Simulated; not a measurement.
A first try at a relaxation of cell and ions of LaZnSbO, space group P4/nmm, using the program, Python API.

The script, `vcrelax_laznsbo.py`:
```python
from pathlib import Path

import dft as az
from ase import Atoms
from ase.io import write
import numpy as np

def edges_and_angles(cell):
    cell = np.asarray(cell)
    a, b, c = np.linalg.norm(cell, axis=1)
    cosines = cell[1] @ cell[2] / (b * c), cell[0] @ cell[2] / (a * c), cell[0] @ cell[1] / (a * b)
    return (a, b, c, *np.degrees(np.arccos(cosines)))

lattice = az.Lattice.of(
    (4.24629, 0.0, 0.0),
    (0.0, 4.24629, 0.0),
    (0.0, 0.0, 9.6661),
)
sites = [
    ("La", (0.0, 0.5, 0.88069)),
    ("La", (0.5, 0.0, 0.11931)),
    ("Zn", (0.0, 0.0, 0.5)),
    ("Zn", (0.5, 0.5, 0.5)),
    ("Sb", (0.5, 0.0, 0.68015)),
    ("Sb", (0.0, 0.5, 0.31985)),
    ("O", (0.5, 0.5, 0.0)),
    ("O", (0.0, 0.0, 0.0)),
]
xtal = az.Crystal(lattice=lattice)
for symbol, position in sites:
    xtal = xtal.atom(symbol, position)

setup = (
    xtal.calculation()
    .functional(az.Functional.PBESOL)
    .kpoints(6, 6, 4)
    .occupations("Fixed")
    .relax(cell=True)
    .density()
    .potential()
    .electron_localization_function()
    .output_files(volumetric_format="npy")
    .density_of_states(energy_step=0.05, method="smearing", broadening_width=0.1, projected=True)
)
steps = []


def collect(event):
    if event["event"] == "relax_step":
        steps.append(event["data"])


done = setup.session().plan().execute(on_event=collect)
report = done.report
print("step   energy (eV)     max comp. (eV/A)   P (GPa)  SCF")
for s in steps:
    print(f"{s['step']:4d} {s['lagrangian_ev']:15.5f} {s['allowed_force_max_ev_ang']:12.4f} {s['pressure_gpa']:10.3f} {s['n_scf']:5d}")

first, last = steps[0], steps[-1]
symbols = [site.symbol for site in done.lattice.sites]
print(f"energy gained {first['lagrangian_ev'] - last['lagrangian_ev']:.4f} eV in {len(steps) - 1} steps")
for label, vectors in (("before", first["cell_ang"]), ("after", done.lattice.cell_ang)):
    print(label, "a b c (A) {:.4f} {:.4f} {:.4f}  angles {:.2f} {:.2f} {:.2f}".format(*edges_and_angles(vectors)), f" V = {abs(np.linalg.det(vectors)):.3f} A^3")
print("final stress xx yy zz (GPa, compression positive):", np.round(np.diag(report["stress_gpa"]), 3) + 0.0)

print("atom   start x y z (A)              end x y z (A)")
for symbol, a, b in zip(symbols, first["positions_ang"], last["positions_ang"]):
    print(f"{symbol:3s}", " ".join(f"{v:8.4f}" for v in a), "  ", " ".join(f"{v:8.4f}" for v in b))

relaxed = Atoms(symbols, positions=[site.position_ang for site in done.lattice.sites], cell=done.lattice.cell_ang, pbc=True)
write("relaxed.vasp", relaxed, format="vasp")

print("%-22s %14.5f eV" % ("F = E - TS", report["free_energy_ev"]))
print("%-22s %14.5f eV" % ("E", report["internal_energy_ev"]))
print("%-22s %14.5f eV" % ("Harris-Foulkes", report["harris_foulkes_ev"]))
print("%-22s %14.5f eV" % ("Fermi level", report["fermi_energy_ev"]))

folder = Path(done.write_results("fields"))
print("densities in e/A^3, potentials in eV, ELF without unit")
for name in sorted(p.name for p in folder.glob("*.npy")):
    field = np.load(folder / name)
    print(f"{name:16s} {str(field.shape):16s} min {field.min():10.4f}  mean {field.mean():10.4f}  max {field.max():10.4f}")

dos = done.density_of_states()
energy = np.asarray(dos.energies_ev) - dos.fermi_ev
projected = done.projected_density_of_states()
step = energy[1] - energy[0]
for index, site in enumerate(projected.sites):
    for shell in site.shells:
        curve = sum(np.sum(part.g_bin_mean_per_ev, axis=0) for part in shell.curves)
        print(f"site {index} {site.species:2s} {shell.label:3s} filled {curve[energy <= 0].sum() * step:7.3f}  at E_F {np.interp(0, energy, curve):7.3f} /eV")
```

`python vcrelax_laznsbo.py` gives:
```text
DeckWarning: basis.ecutwfc = 420 eV, auto-derived from the records' recommended cutoffs: set by La (normal level)
RunWarning: iter 2: σ=0 fill of 44 bands saw a band overlap (occupied 10.6306 eV > unoccupied 10.6282 eV) — on an unconverged iterate often a transient of an unconverged empty band; one that stands at the close is told there (band_overlap_at_count); if the run fails to converge, the spectrum is likely genuinely [...]
RunWarning: a fill by count may have filled part of one level: at k-index 0 the highest filled band, 11.380588 eV, and the lowest empty band, 11.380588 eV, stand 7.105e-15 eV apart, within the solve's uncertainty, 8.944e-6 eV. If they are one level, whatever splits it, however little, can move the result. A smearing [...]
RunWarning: the bands overlap at the fill by count (44 filled at each k-point of a channel): the highest filled level, 11.380588 eV at k-index 0, stands 0.0472 eV over the lowest empty one, 11.333388 eV at k-index 1, so that a fill of the lowest levels lies lower and no gap is reported. A metal, or a carrier in a [...]
step   energy (eV)     max comp. (eV/A)   P (GPa)  SCF
   1    -32831.16412       0.2148     -3.664     8
   2    -32831.10855       0.3989      4.876     8
   3    -32831.27042       0.0610     -0.328    11
   4    -32831.27400       0.0513     -0.003     6
   5    -32831.27420       0.0153      0.011     5
   6    -32831.27426       0.0021     -0.001     7
   7    -32831.26617       0.0025     -0.071     7
   8    -32831.26642       0.0001     -0.002     6
   9    -32831.26623       0.0001     -0.003     5
energy gained 0.1021 eV in 8 steps
before a b c (A) 4.2463 4.2463 9.6661  angles 90.00 90.00 90.00  V = 174.289 A^3
after a b c (A) 4.1881 4.1881 9.4081  angles 90.00 90.00 90.00  V = 165.016 A^3
final stress xx yy zz (GPa, compression positive): [-0.003 -0.003 -0.004]
atom   start x y z (A)              end x y z (A)
La    0.0000   2.1231   8.5128      0.0000   2.0940   8.2596
La    2.1231   0.0000   1.1533      2.0940  -0.0000   1.1485
Zn    0.0000   0.0000   4.8331     -0.0000  -0.0000   4.7040
Zn    2.1231   2.1231   4.8331      2.0940   2.0940   4.7040
Sb    2.1231   0.0000   6.5744      2.0940  -0.0000   6.4120
Sb    0.0000   2.1231   3.0917      0.0000   2.0940   2.9960
O     2.1231   2.1231   0.0000      2.0940   2.0940   0.0000
O     0.0000   0.0000   0.0000     -0.0000   0.0000   0.0000
F = E - TS               -32831.26623 eV
E                        -32831.26623 eV
Harris-Foulkes           -32831.26623 eV
Fermi level                  11.39553 eV
densities in e/A^3, potentials in eV, ELF without unit
elf.npy          (30, 30, 64)     min     0.0000  mean     0.3164  max     0.8835
rho.npy          (30, 30, 64)     min     0.0239  mean     0.5333  max    45.9699
v_es.npy         (30, 30, 64)     min   -48.9015  mean     5.6260  max    14.3390
v_tot.npy        (30, 30, 64)     min   -74.3863  mean    -4.8712  max     8.5999
site 0 La 5S  filled   1.938  at E_F   0.000 /eV
site 0 La 6S  filled   0.394  at E_F   0.000 /eV
site 0 La 5P  filled   5.943  at E_F   0.004 /eV
site 0 La 5D  filled   1.762  at E_F   0.033 /eV
site 0 La 4F  filled   0.315  at E_F   0.018 /eV
site 1 La 5S  filled   1.938  at E_F   0.000 /eV
site 1 La 6S  filled   0.394  at E_F   0.000 /eV
site 1 La 5P  filled   5.943  at E_F   0.004 /eV
site 1 La 5D  filled   1.762  at E_F   0.033 /eV
site 1 La 4F  filled   0.315  at E_F   0.018 /eV
site 2 Zn 4S  filled   0.912  at E_F   0.085 /eV
site 2 Zn 3D  filled   9.973  at E_F   0.010 /eV
site 3 Zn 4S  filled   0.912  at E_F   0.085 /eV
site 3 Zn 3D  filled   9.973  at E_F   0.010 /eV
site 4 Sb 5S  filled   1.698  at E_F   0.000 /eV
site 4 Sb 5P  filled   4.284  at E_F   0.272 /eV
site 4 Sb 4D  filled   9.995  at E_F   0.000 /eV
site 5 Sb 5S  filled   1.698  at E_F   0.000 /eV
site 5 Sb 5P  filled   4.284  at E_F   0.272 /eV
site 5 Sb 4D  filled   9.995  at E_F   0.000 /eV
site 6 O  2S  filled   1.687  at E_F   0.001 /eV
site 6 O  2P  filled   4.795  at E_F   0.018 /eV
site 7 O  2S  filled   1.687  at E_F   0.001 /eV
site 7 O  2P  filled   4.795  at E_F   0.018 /eV
```
(Warnings from the package without file and line, shortened, repeats left out.)

The script ran to its end, but the result can't be trusted. Why?

The fault: fixed occupations, though the bands overlap at this level of theory. The correction:

`vcrelax_laznsbo.py`
```python
from pathlib import Path

import dft as az
from ase import Atoms
from ase.io import write
import numpy as np

def edges_and_angles(cell):
    cell = np.asarray(cell)
    a, b, c = np.linalg.norm(cell, axis=1)
    cosines = cell[1] @ cell[2] / (b * c), cell[0] @ cell[2] / (a * c), cell[0] @ cell[1] / (a * b)
    return (a, b, c, *np.degrees(np.arccos(cosines)))

lattice = az.Lattice.of(
    (4.24629, 0.0, 0.0),
    (0.0, 4.24629, 0.0),
    (0.0, 0.0, 9.6661),
)
sites = [
    ("La", (0.0, 0.5, 0.88069)),
    ("La", (0.5, 0.0, 0.11931)),
    ("Zn", (0.0, 0.0, 0.5)),
    ("Zn", (0.5, 0.5, 0.5)),
    ("Sb", (0.5, 0.0, 0.68015)),
    ("Sb", (0.0, 0.5, 0.31985)),
    ("O", (0.5, 0.5, 0.0)),
    ("O", (0.0, 0.0, 0.0)),
]
xtal = az.Crystal(lattice=lattice)
for symbol, position in sites:
    xtal = xtal.atom(symbol, position)

setup = (
    xtal.calculation()
    .functional(az.Functional.PBESOL)
    .kpoints(6, 6, 4)
    .occupations("fermi_dirac", width=0.1)
    .relax(cell=True)
    .density()
    .potential()
    .electron_localization_function()
    .output_files(volumetric_format="npy")
    .density_of_states(energy_step=0.05, method="smearing", broadening_width=0.1, projected=True)
)
steps = []


def collect(event):
    if event["event"] == "relax_step":
        steps.append(event["data"])


done = setup.session().plan().execute(on_event=collect)
report = done.report
print("step   energy (eV)     max comp. (eV/A)   P (GPa)  SCF")
for s in steps:
    print(f"{s['step']:4d} {s['lagrangian_ev']:15.5f} {s['allowed_force_max_ev_ang']:12.4f} {s['pressure_gpa']:10.3f} {s['n_scf']:5d}")

first, last = steps[0], steps[-1]
symbols = [site.symbol for site in done.lattice.sites]
print(f"energy gained {first['lagrangian_ev'] - last['lagrangian_ev']:.4f} eV in {len(steps) - 1} steps")
for label, vectors in (("before", first["cell_ang"]), ("after", done.lattice.cell_ang)):
    print(label, "a b c (A) {:.4f} {:.4f} {:.4f}  angles {:.2f} {:.2f} {:.2f}".format(*edges_and_angles(vectors)), f" V = {abs(np.linalg.det(vectors)):.3f} A^3")
print("final stress xx yy zz (GPa, compression positive):", np.round(np.diag(report["stress_gpa"]), 3) + 0.0)

print("atom   start x y z (A)              end x y z (A)")
for symbol, a, b in zip(symbols, first["positions_ang"], last["positions_ang"]):
    print(f"{symbol:3s}", " ".join(f"{v:8.4f}" for v in a), "  ", " ".join(f"{v:8.4f}" for v in b))

relaxed = Atoms(symbols, positions=[site.position_ang for site in done.lattice.sites], cell=done.lattice.cell_ang, pbc=True)
write("relaxed.vasp", relaxed, format="vasp")

print("%-22s %14.5f eV" % ("F = E - TS", report["free_energy_ev"]))
print("%-22s %14.5f eV" % ("E", report["internal_energy_ev"]))
print("%-22s %14.5f eV" % ("Harris-Foulkes", report["harris_foulkes_ev"]))
print("%-22s %14.5f eV" % ("Fermi level", report["fermi_energy_ev"]))

folder = Path(done.write_results("fields"))
print("densities in e/A^3, potentials in eV, ELF without unit")
for name in sorted(p.name for p in folder.glob("*.npy")):
    field = np.load(folder / name)
    print(f"{name:16s} {str(field.shape):16s} min {field.min():10.4f}  mean {field.mean():10.4f}  max {field.max():10.4f}")

dos = done.density_of_states()
energy = np.asarray(dos.energies_ev) - dos.fermi_ev
projected = done.projected_density_of_states()
step = energy[1] - energy[0]
for index, site in enumerate(projected.sites):
    for shell in site.shells:
        curve = sum(np.sum(part.g_bin_mean_per_ev, axis=0) for part in shell.curves)
        print(f"site {index} {site.species:2s} {shell.label:3s} filled {curve[energy <= 0].sum() * step:7.3f}  at E_F {np.interp(0, energy, curve):7.3f} /eV")
```

After the fix:

Output of `python vcrelax_laznsbo.py`:
```text
DeckWarning: basis.ecutwfc = 420 eV, auto-derived from the records' recommended cutoffs: set by La (normal level)
step   energy (eV)     max comp. (eV/A)   P (GPa)  SCF
   1    -32831.17634       0.2132     -3.644     8
   2    -32831.13862       0.3378      4.683    10
   3    -32831.28286       0.0374     -0.321    11
   4    -32831.28623       0.0443      0.012     6
   5    -32831.28646       0.0133      0.025     5
   6    -32831.28653       0.0062      0.013     7
   7    -32831.27850       0.0065     -0.057     7
   8    -32831.27873       0.0000     -0.002     6
   9    -32831.27853       0.0000     -0.003     5
energy gained 0.1022 eV in 8 steps
before a b c (A) 4.2463 4.2463 9.6661  angles 90.00 90.00 90.00  V = 174.289 A^3
after a b c (A) 4.1911 4.1911 9.3946  angles 90.00 90.00 90.00  V = 165.019 A^3
final stress xx yy zz (GPa, compression positive): [-0.002 -0.002 -0.004]
atom   start x y z (A)              end x y z (A)
La    0.0000   2.1231   8.5128     -0.0000   2.0955   8.2476
La    2.1231   0.0000   1.1533      2.0955  -0.0000   1.1471
Zn    0.0000   0.0000   4.8331      0.0000  -0.0000   4.6973
Zn    2.1231   2.1231   4.8331      2.0955   2.0955   4.6973
Sb    2.1231   0.0000   6.5744      2.0955  -0.0000   6.4009
Sb    0.0000   2.1231   3.0917      0.0000   2.0955   2.9937
O     2.1231   2.1231   0.0000      2.0955   2.0955  -0.0000
O     0.0000   0.0000   0.0000     -0.0000   0.0000  -0.0000
F = E - TS               -32831.27853 eV
E                        -32831.26199 eV
Harris-Foulkes           -32831.27853 eV
Fermi level                  11.48108 eV
densities in e/A^3, potentials in eV, ELF without unit
elf.npy          (30, 30, 64)     min     0.0000  mean     0.3163  max     0.8837
rho.npy          (30, 30, 64)     min     0.0241  mean     0.5333  max    45.9618
v_es.npy         (30, 30, 64)     min   -48.9075  mean     5.6259  max    14.3430
v_tot.npy        (30, 30, 64)     min   -74.3903  mean    -4.8715  max     8.5909
site 0 La 5S  filled   1.938  at E_F   0.000 /eV
site 0 La 6S  filled   0.394  at E_F   0.000 /eV
site 0 La 5P  filled   5.944  at E_F   0.001 /eV
site 0 La 5D  filled   1.763  at E_F   0.008 /eV
site 0 La 4F  filled   0.316  at E_F   0.004 /eV
site 1 La 5S  filled   1.938  at E_F   0.000 /eV
site 1 La 6S  filled   0.394  at E_F   0.000 /eV
site 1 La 5P  filled   5.944  at E_F   0.001 /eV
site 1 La 5D  filled   1.763  at E_F   0.008 /eV
site 1 La 4F  filled   0.316  at E_F   0.004 /eV
site 2 Zn 4S  filled   0.912  at E_F   0.033 /eV
site 2 Zn 3D  filled   9.973  at E_F   0.002 /eV
site 3 Zn 4S  filled   0.912  at E_F   0.033 /eV
site 3 Zn 3D  filled   9.973  at E_F   0.002 /eV
site 4 Sb 5S  filled   1.698  at E_F   0.000 /eV
site 4 Sb 5P  filled   4.295  at E_F   0.059 /eV
site 4 Sb 4D  filled   9.995  at E_F   0.000 /eV
site 5 Sb 5S  filled   1.698  at E_F   0.000 /eV
site 5 Sb 5P  filled   4.295  at E_F   0.059 /eV
site 5 Sb 4D  filled   9.995  at E_F   0.000 /eV
site 6 O  2S  filled   1.688  at E_F   0.000 /eV
site 6 O  2P  filled   4.796  at E_F   0.005 /eV
site 7 O  2S  filled   1.688  at E_F   0.000 /eV
site 7 O  2P  filled   4.796  at E_F   0.005 /eV
```
(Warnings from the package without file and line.)

File `relaxed.vasp` afterwards:
```text
La Zn Sb O
 1.0000000000000000
     4.1910965174763026   -0.0000000000000000    0.0000000000000000
    -0.0000000000000000    4.1910965174763026    0.0000000000000000
     0.0000000000000000    0.0000000000000000    9.3946164072983240
 La  Zn  Sb  O
   2   2   2   2
Cartesian
 -0.0000000000000000  2.0955482587381513  8.2475605616447378
  2.0955482587381513 -0.0000000000000000  1.1470558456535864
  0.0000000000000000 -0.0000000000000000  4.6973082036491620
  2.0955482587381513  2.0955482587381513  4.6973082036491620
  2.0955482587381513 -0.0000000000000000  6.4009379892062999
  0.0000000000000000  2.0955482587381513  2.9936784180920260
  2.0955482587381513  2.0955482587381513 -0.0000000000000000
 -0.0000000000000000  0.0000000000000000 -0.0000000000000000
```

What to keep in mind:
- Total energies depend on the potentials; only differences at equal settings carry meaning. A total without «per atom» is that of the cell as typed.
- The zero of the levels is a convention of the potentials, so an absolute Fermi energy is no work function.
- Projections exist only for the shells that the potentials hold, some of them semicore, and samples at single energies can miss narrow peaks.
- Energies along a relaxation are free energies. Rows at an unchanged volume are solved on a plane-wave basis chosen afresh for that cell, so the energy jumps there and such rows are no steps of the walk.
- Grid values close to the nuclei reflect the PAW or pseudopotential construction, not the all-electron fields.
- The structure comes from a database of computed cells and needn't be a stable or known phase.
- The computed bands are complete only to about 2.2 eV above the Fermi level; beyond that the density of states is undercounted.
- Wall time of the script: 7.7 min on 1 thread of Arm Neoverse N1, on a shared host, peak memory 0.78 GiB.
